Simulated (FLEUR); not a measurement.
Crystal: MgSc.

```
Sc Mg
1.0
     3.59645    0.00000    0.00000
     0.00000    3.59645    0.00000
     0.00000    0.00000    3.59645
Sc Mg
1 1
Direct
  0.50000 0.50000 0.50000
  0.00000 0.00000 0.00000
```

The cell comes from a database or a generator and needn't be the stable form of this composition.

```yaml
Program: FLEUR MaX-R8.1 (later development tree)
Task: single point
Functional: PBE
Potentials_or_basis: all-electron
Basis: FLAPW
Kmax: 4.1 1/bohr
k_mesh: 7 × 7 × 7
Occupations: fermi-dirac, width 0.05 eV
Spin: no spin polarisation
Gmax: 12.7 1/bohr
Muffin-tin_radii: Sc 2.66, Mg 2.48 bohr
lmax: Sc 11, Mg 10
Local_orbitals_a_species: Sc 5, Mg 5
Max_iterations: 60
Mixing_factor: 0.05
Mixer: Anderson
Mixer_history: 15
Density_convergence: 1e-05 me/bohr^3
```

On this cell: largest force zero by symmetry; band gap on the k mesh none (metal or under the smearing width).

The same run follows on a disturbed copy (atoms moved at random, drawn with an rms of 0.05 Å):

```xyz
2
Lattice="3.5965 0.0000 0.0000 0.0000 3.5965 0.0000 0.0000 0.0000 3.5965" Properties=species:S:1:pos:R:3 pbc="T T T"
Sc    1.8203    1.7581    1.8226
Mg    0.0126    0.0211   -0.0119
```

What does the disturbed cell give?

The energy (extrapolated to zero smearing) moves by +5.0 meV/atom; largest force 0.278 eV/Å; band gap on the k mesh none (metal or under the smearing width).

Forces in eV/Å, atoms in the order of the input:
```
Sc  -0.037  0.237 -0.141
Mg   0.037 -0.237  0.141
```

Timing: of two timed runs behind this (PBE single point; inputs of 2 atoms), the shorter needed 39 s of wall time and the longer 17 min, on one thread of Arm Neoverse V1. Launch command: `inpgen -f crystal.txt -profile fastHighL; fleur_MPI`. The hosts were shared with other jobs.
